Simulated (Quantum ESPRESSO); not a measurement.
Crystal: TaRu.

```
Ta Ru
1.0
     1.65412   -2.34161    0.00000
     1.65412    2.34161    0.00000
     0.00000    0.00000    4.16242
Ta Ru
1 1
Cartesian
  1.6541 0.0000 2.0812
  0.0000 0.0000 0.0000
```

The cell comes from a database or a generator and needn't be the stable form of this composition.

| Quantity | Value |
| --- | --- |
| Program | Quantum ESPRESSO 7.5 |
| Task | single point |
| Functional | PBE |
| Potentials or basis | SSSP 1.3 efficiency PBE |
| Cutoff | 816 eV |
| Density cutoff | 5987 eV |
| k mesh | 10 × 10 × 7 |
| Occupations | fermi-dirac, width 0.05 eV |
| Spin | no spin polarisation |

On this cell: pressure -1.0 GPa; largest force under 0.003 eV/Å; band gap on the k mesh none (metal or under the smearing width).

The same run follows on a disturbed copy (atoms moved at random, drawn with an rms of 0.05 Å):

```
Ta Ru
1.0
     1.65412   -2.34161    0.00000
     1.65412    2.34161    0.00000
     0.00000    0.00000    4.16242
Ta Ru
1 1
Direct
  0.50828 0.50940 0.49595
  0.01043 0.97788 0.98616
```

What changes?

The energy (extrapolated to zero smearing) moves by +12.5 meV/atom; pressure -0.6 GPa; largest force 0.538 eV/Å; band gap on the k mesh none (metal or under the smearing width).

Forces in eV/Å, atoms in the order of the input:
```
Ta  -0.215 -0.288 -0.401
Ru   0.215  0.288  0.401
```

Stress tensor (GPa, compression positive):
```
 0.39 -0.10  0.22
-0.10 -2.25  0.22
 0.22  0.22  0.17
```

Cost: of two timed runs behind this (PBE single point; inputs of 2 atoms), the shorter took 41 s of wall time and the longer 1.9 min, on one thread of Intel Xeon Platinum 8488C (Sapphire Rapids). Launch command: `OMP_NUM_THREADS=1 pw.x -in pw.in > pw.out`. The hosts were shared with other jobs.
